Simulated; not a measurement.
# Ti4Bi2O11: a ladder of calculations

Cell of run 1: a COD entry.

```cif
data_Ti4Bi2O11
_symmetry_space_group_name_H-M 'C2/m'
_symmetry_Int_Tables_number 12
_cell_length_a 14.6412
_cell_length_b 3.8032
_cell_length_c 10.1483
_cell_angle_alpha 90.000
_cell_angle_beta 132.586
_cell_angle_gamma 90.000
loop_
_atom_site_label
_atom_site_type_symbol
_atom_site_symmetry_multiplicity
_atom_site_Wyckoff_symbol
_atom_site_fract_x
_atom_site_fract_y
_atom_site_fract_z
Ti1 Ti 4 i 0.6621 0.0000 0.2172
Ti3 Ti 4 i 0.6204 0.0000 0.5333
Bi Bi 4 i 0.1088 0.0000 0.8579
O7 O 4 i 0.2006 0.0000 0.2418
O9 O 4 i 0.8551 0.0000 0.4296
O11 O 2 b 0.5000 0.0000 0.0000
O12 O 4 i 0.4369 0.0000 0.3333
O14 O 4 i 0.6225 0.0000 0.3497
O16 O 4 i 0.7109 0.0000 0.0551
```

One atom of each set is listed; the run and its k-mesh use a cell of 17 atoms with edges of 7.56, 7.56, 10.15 Å.

Relaxed positions (PBE, cell held):

Ti1 (0.6625, 0.0000, 0.2178)
Ti3 (0.6200, 0.0000, 0.5343)
Bi (0.1084, 0.0000, 0.8588)
O7 (0.1996, 0.0000, 0.2387)
O9 (0.8554, 0.0000, 0.4299)
O11 (0.5000, 0.0000, 0.0000)
O12 (0.4366, 0.0000, 0.3311)
O14 (0.6254, 0.0000, 0.3549)
O16 (0.7083, 0.0000, 0.0493)

All runs are DFT with the program (plane waves and PAW, scalar-relativistic unless spin–orbit coupling is named, Γ-centred meshes, Fermi–Dirac smearing where given) in this cell.

Run 1: PBE, atoms as given; 420 eV, 7×7×4 k-points, smearing 0.02 eV.
Run 2: PBE, atoms relaxed; 420 eV, 7×7×4 k-points, smearing 0.02 eV.
Run 3: r2SCAN, at the relaxed atoms; 500 eV, 7×7×4 k-points, smearing 0.02 eV.

**Question.** What does each run give, and what moves the gradients most?

**Answer.** 

| run | Ti1 V_zz (η) | Ti3 V_zz (η) | Bi V_zz (η) | O14 V_zz (η) |
| --- | --- | --- | --- | --- |
| 1 | 0.62 (0.64) | 2.57 (0.10) | -49.2 (0.56) | 1.01 (0.38) |
| 2 | -0.40 (0.31) | 2.98 (0.15) | -44.9 (0.70) | 1.11 (0.20) |
| 3 | -0.40 (0.78) | 2.98 (0.10) | -48.8 (0.63) | 1.40 (0.11) |

V_zz in 10²¹ V/m²; 4 of the 9 sets of like atoms are followed. Against run 1, the gradient tensors on these sites move by at most 6.21 in run 2 (Bi), 3.57 in run 3 (Bi). Taken one at a time, the positions of the atoms (as given or relaxed) move the tensors on these sites by up to 6.21 (largest principal value of the change, on Bi), the functional (r2SCAN with its higher cutoff) by 4.02 (Bi). On some sites the largest principal value moves to another axis from run to run, and the sign of V_zz can flip with it.

Leaving out spin–orbit coupling shifts gradients on Bi by a few per cent, and by more where contributions nearly cancel. In runs 1, 3 the atoms aren't at the calculated equilibrium (largest force 0.46, 0.32 eV/Å).

Cost: 3 timed runs behind this (inputs of 17 atoms) took 2 to 9.5 min of wall time each, on one thread of Arm Neoverse V1. Launch command: `dft run input.yaml --threads 1 --pin off --max-ram 3072MiB --backend cpu --events-out ev --progress --plain --runs-dir out`. The hosts were shared, so the times are rough. The program was a development build.
